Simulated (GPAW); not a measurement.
Si: relaxation of cell and atoms with PBEsol+D3(BJ)

Crystal: Si.

```
Si
1.0
     2.62054    0.00000    0.00000
    -1.31027    2.26946    0.00000
     0.00000    0.00000    2.46635
Si
1
Direct
  0.00000 0.00000 0.00000
```

This isn't the form of Si at room conditions, which is diamond.

| Item | Value |
| --- | --- |
| Program | GPAW 26.7.0 |
| Task | relaxation of cell and atoms |
| Functional | PBEsol |
| Dispersion | D3(BJ) |
| Potentials or basis | PAW data sets generated in the run's folder for this functional |
| Cutoff | 600 eV |
| Basis | pw |
| k mesh | 12 × 12 × 11 |
| Occupations | fermi-dirac, width 0.05 eV |
| Spin | no spin polarisation |
| Maxiter | 150 |
| Optimizer | BFGS |
| Fmax | 0.02 eV/Å |
| Max steps | 60 |
| Convergence | density=1e-05 forces=0.0001 |

```
Relaxed volume                         : 14.28 Å³/atom
Relaxed cell                           : a = 2.586 Å, b = 2.586 Å, c = 2.466 Å, α = 90.00°, β = 90.00°, γ = 120.00°
Space group after relaxing (to 0.05 Å) : P6/mmm (No. 191)
Energy gained by relaxing              : 6.2 meV/atom
Ionic steps                            : 4
Pressure after relaxing                : 0.0 GPa
Band gap on the k mesh                 : none (metal or under the smearing width)
Dispersion energy per atom             : -0.378 eV
```

The path:
```csv
step,energy change (eV),largest force (eV/Å),pressure (GPa),volume (Å³)
1,0.0000,0.0000,-3.11,14.67
2,-0.0042,0.0000,-1.75,14.49
3,-0.0061,0.0000,0.13,14.26
4,-0.0062,0.0000,-0.01,14.28
```

Final structure:
```xyz
1
Lattice="2.5859 0.0000 0.0000 -1.2929 2.2394 0.0000 0.0000 0.0000 2.4659" Properties=species:S:1:pos:R:3 pbc="T T T"
Si    0.0000    0.0000    0.0000
```

Levels at points of the mesh, in eV from the Fermi level:
| k point | band 1 | band 2 | band 3 | band 4 |
| --- | --- | --- | --- | --- |
| (0.00, 0.00, 0.00) | -14.35 | 7.45 | 7.84 | 10.98 |
| (0.50, 0.50, 0.00) | -7.55 | -6.95 | 5.51 | 6.69 |

Run time: 30 s on 1 thread of Intel(R) Xeon(R) Platinum 8259CL CPU @ 2.50GHz (Skylake/Cascade Lake), on a shared host, peak memory 0.16 GiB.

Caveat: the real-space grid changes only in steps as the cell moves; pairwise dispersion overbinds metals, which lowers pressure and volume.
